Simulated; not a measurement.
Ga3Ni2: do energies and stresses tell the same story?

The calculation used DFT PBE, scalar-relativistic, plane waves, PAW.

Cutoff 420 eV; k points 12×12×8 on the computed 5-atom cell (Γ-centred); Gaussian smearing, width 0.10 eV; no spin polarisation.

Relaxed cell: P-3m1, a = 4.077 Å, b = 4.077 Å, c = 4.917 Å, α = 90.00°, β = 90.00°, γ = 120.00°, 5 atoms in the primitive cell. Whether it is the stable form of this composition wasn't checked.

Energies at zero smearing and pressures from the stress tensor, at volumes with shape and atoms relaxed:
| V (Å³/atom) | E − E(first) (meV/atom) | P (GPa) |
| --- | --- | --- |
| 12.457 | 0.00 | 21.56 |
| 12.882 | -47.69 | 14.65 |
| 13.307 | -78.63 | 8.88 |
| 13.731 | -95.54 | 4.04 |
| 14.156 | -100.71 | 0.00 |
| 14.581 | -96.09 | -3.37 |
| 15.005 | -83.33 | -6.15 |
| 15.572 | -56.12 | -9.10 |

**Question.** Check P = −dE/dV between neighbouring volumes, and get the bulk modulus from the pressures alone.

**Answer.** With 1 eV/Å³ = 160.2 GPa:
```tsv
middle V (Å³/atom)	−ΔE/ΔV (GPa)	mean P (GPa)
12.670	17.991	18.105
13.094	11.672	11.765
13.519	6.381	6.459
13.944	1.952	2.021
14.368	-1.746	-1.682
14.793	-4.814	-4.760
15.288	-7.699	-7.628
```

The two differ by 0.11 GPa at most. The mean of two end pressures misses the average over a step by about ΔV² P″/12, up to 0.10 GPa here; with that taken off 0.01 GPa remains. Around V = 14.156 Å³/atom, the two neighbours give B = −V ΔP/ΔV = 14.156 × 7.41 / 0.849 = 123.5 GPa, against B0 = 122.3 GPa from the Birch–Murnaghan fit of the energies.

A ferromagnetic start lost its moments in a first run, so spin was left out; other magnetic orders weren't tried.

Wall times with 5 atoms in the input, where recorded: PBE cell relaxation, 57 s on 2 threads of Intel Xeon Platinum 8375C (Ice Lake); PBE fixed-volume relaxation (7 runs), 70 to 89 s each on one thread of Arm Neoverse V2; PBE single point, 2 min on one thread of Arm Neoverse V2. Each time covers all that its run computed. The hosts were shared, so the times are rough. The program was a development build.
